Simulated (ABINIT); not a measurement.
The system is BeSe.

```
Se Be
1.0
     0.00000    2.53500    2.53500
     2.53500    0.00000    2.53500
     2.53500    2.53500    0.00000
Se Be
1 1
Direct
  0.75000 0.75000 0.75000
  0.00000 0.00000 0.00000
```

Base run:

```yaml
Program: ABINIT 10.8.3 (patched build)
Functional: TB-mBJ
Potentials_or_basis: JTH PAW LDA v2.0
Cutoff: 626 eV
k_mesh: 9 × 9 × 9
Occupations: fermi-dirac, width 0.05 eV
Spin: no spin polarisation
```

Its results: band gap on the k mesh 3.59 eV, indirect (least direct gap 5.81 eV).

The run is repeated on the same cell with these changes: functional from TB-mBJ to LDA; cutoff from 626 eV to 517 eV; fine-grid cutoff from 1224.51 eV to 1034.03 eV. What comes out?

Band gap on the k mesh 2.46 eV, indirect (least direct gap 4.49 eV).

Caveats: the constant c of TB-mBJ comes from the pseudo density here, which moves gaps by up to 0.3 eV between sets of potentials (some runs); the mesh misses the band edges, which the band path finds closer together (some runs).

Wall time of the runs with 2 atoms in the input: LDA band structure, 26 s; TB-mBJ band structure, 3.8 min. They ran on one thread of Arm Neoverse V2. Launch command: `abinit run.abi > log 2>&1`. This isn't a like-for-like benchmark. The hosts were shared, so the times are rough.
